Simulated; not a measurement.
Here is a calculation.

File input.yaml:

```yaml
crystal:
  lattice:
    - [3.85443906, 0.0, 0.0]
    - [1.92721953, 3.3380421433, 0.0]
    - [1.92721953, 1.1126807144, 3.1471363139]
  atoms:
    - { symbol: Se, position: [0.5, 0.5, 0.5] }
    - { symbol: Mg, position: [0.0, 0.0, 0.0] }
hamiltonian:
  xc: pbe0
  pseudopotentials: { kind: paw, partial_waves: polarizable }
  dispersion: d3bj
kpoints:
  mp_grid: { grid: [4, 4, 4] }
  band_path:
    path:
      - [[0.0, 0.0, 0.0], [0.5, 0.0, 0.5], [0.5, 0.25, 0.75], [0.375, 0.375, 0.75], [0.0, 0.0, 0.0], [0.5, 0.5, 0.5], [0.625, 0.25, 0.625], [0.5, 0.25, 0.75], [0.5, 0.5, 0.5], [0.375, 0.375, 0.75]]
      - [[0.625, 0.25, 0.625], [0.5, 0.0, 0.5]]
    npoints: 4
scf:
  occupations: { method: methfessel_paxton, width: 0.05 }
  n_extra_bands: 6
output:
  forces: true
  stress: true
  eigenvalues: true
  fatbands: false
```

Potentials or basis: built-in PAW polarizable.

Launch:

```console
$ dft run input.yaml --threads 2 --pin off --max-ram 5120MiB --backend cpu --events-out ev --progress --plain --runs-dir out
```

Problem. Predict the pressure.

Solution. -2.2 GPa.

Problem. Predict the band gap along the path.

Solution. 3.39 eV, indirect (least direct gap 4.32 eV).

Levels at the corners of the path, in eV from the valence-band top:
| point | band 11 | band 12 | band 13 | band 14 | band 15 | band 16 |
| --- | --- | --- | --- | --- | --- | --- |
| Γ | 0.00 | 0.00 | 0.00 | 4.32 | 9.16 | 9.16 |
| X | -4.72 | -1.97 | -1.97 | 3.39 | 5.49 | 13.92 |
| W | -3.65 | -3.65 | -2.73 | 6.27 | 8.86 | 9.35 |
| K | -4.17 | -3.64 | -1.58 | 4.66 | 8.01 | 10.94 |
| Γ | 0.00 | 0.00 | 0.00 | 4.32 | 9.16 | 9.16 |
| L | -5.46 | -0.64 | -0.64 | 5.45 | 7.86 | 7.86 |
| U | -4.17 | -3.64 | -1.58 | 4.66 | 8.01 | 10.94 |
| W | -3.65 | -3.65 | -2.73 | 6.27 | 8.86 | 9.35 |
| L | -5.46 | -0.64 | -0.64 | 5.45 | 7.86 | 7.86 |
| K | -4.17 | -3.64 | -1.58 | 4.66 | 8.01 | 10.94 |
| U | -4.17 | -3.64 | -1.58 | 4.66 | 8.01 | 10.94 |
| X | -4.72 | -1.97 | -1.97 | 3.39 | 5.49 | 13.92 |

Caveat: the k mesh is coarse (spacing up to 0.50 Å⁻¹), so the values aren't converged, least of all with exact exchange; the PAW data sets come from PBE, with cores solved anew for the run's functional, which leaves a small shift of forces and pressure; the thresholds are loose for stress.

Time and hardware: the PBE0+D3(BJ) band structure behind this (2 atoms in its input) needed 50 s (wall time) on 2 threads of Arm Neoverse V1, with a peak memory of 0.59 GiB. The host was shared, and the program was a development build.
